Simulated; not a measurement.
HgI$_{2}$: the gap from level to level

A database entry relaxed whole under r2SCAN at zero pressure (Cmc2_1, No. 36):

```
CELL_PARAMETERS angstrom
2.45640 -3.74368 0.00000
2.45640 3.74368 0.00000
0.00000 0.00000 14.17617
ATOMIC_POSITIONS crystal
Hg 0.34605 0.65395 0.99584
Hg 0.65395 0.34605 0.49584
I 0.09112 0.90888 0.86673
I 0.90888 0.09112 0.36673
I 0.59926 0.40074 0.12563
I 0.40074 0.59926 0.62563
```

Its volume is 43.45 Å³ an atom, +6.6 % against the entry's 40.75, a cell as deposited in COD (2003).

Single points on this cell with plane-wave PAW DFT (r2SCAN 500 eV, hybrids 420 eV; fermi-dirac occupations of width 0.020 eV; no moments): r2SCAN on a 8×8×2 Γ-centred mesh; r2SCAN with spin-orbit coupling on a 8×8×2 Γ-centred mesh.

**Question.** What does each level give for gap and charges?

**Answer.** The runs give:

```
                          level  gap (eV), or kind  pressure (GPa)  Bader charge of Hg (e)  Bader charge of I (e)
                         r2SCAN               2.48             0.0                   +0.46                  -0.23
r2SCAN with spin-orbit coupling               2.26            -0.1                   +0.43                  -0.21
```

Under r2SCAN the gap is 2.48 eV, over mesh and band path. Spin-orbit coupling moves the r2SCAN gap by -0.22 eV.

Caveats: the relaxation kept the start's symmetry; no dispersion correction, so weakly bound layers or chains stand too far apart and gaps read wide; pressure is positive in compression.

Time and hardware: 3 timed runs behind this (inputs of 6 atoms) needed 4.3 to 22 min of wall time each, on 2 threads of AMD EPYC 7R43 (Zen 3). Launch command: `dft run input.yaml --threads 2 --pin off --max-ram 5632MiB --backend cpu --events-out ev --progress --plain --runs-dir out`. The hosts were shared, so the times are rough. The program was a development build.
